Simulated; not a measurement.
CaNi2:

```xyz
6
Lattice="0.0000 3.5627 3.5627 3.5627 0.0000 3.5627 3.5627 3.5627 0.0000" Properties=species:S:1:pos:R:3 pbc="T T T"
Ni    2.6720    2.6720    0.8907
Ni    2.6720    0.8907    2.6720
Ni    0.8907    2.6720    2.6720
Ni    0.8907    0.8907    0.8907
Ca    5.3440    5.3440    5.3440
Ca    3.5627    3.5627    3.5627
```

The cell is a database's computed one.

Base run:

| Item | Value |
| --- | --- |
| Program | unnamed code |
| Functional | RPBE |
| Potentials or basis | built-in PAW |
| Cutoff | 420 eV (not typed: the program's choice for these potentials) |
| k mesh | 7 × 7 × 7 |
| Occupations | fermi-dirac, width 0.05 eV |
| Spin | collinear spin, ferromagnetic start |
| Starting moments | [1.0, 1.0, 1.0, 1.0, 0.0, 0.0] μB |

Its results: band gap on the k mesh none (metal or under the smearing width); pressure 6.7 GPa; net moment 0.00 μB per cell.

The run is repeated on the same cell with these changes: functional from RPBE to LDA. What comes out?

Band gap on the k mesh none (metal or under the smearing width); pressure -7.1 GPa; net moment 0.00 μB per cell.

LDA binds more tightly than RPBE, so the same cell stands under less pressure.

Caveats: the PAW data sets come from PBE, with cores solved anew for the run's functional, which leaves a small shift of forces and pressure; the starting moments weren't kept.

Wall time of the runs with 6 atoms in the input: RPBE band structure, 74 s; LDA band structure, 77 s. They ran on 2 threads of Intel Xeon at 2.5 GHz (Skylake/Cascade Lake). Launch command: `dft run input.yaml --threads 2 --pin off --max-ram 5632MiB --backend cpu --events-out ev --progress --plain --runs-dir out`. This isn't a like-for-like benchmark. The hosts were shared with other jobs. The program was a development build.
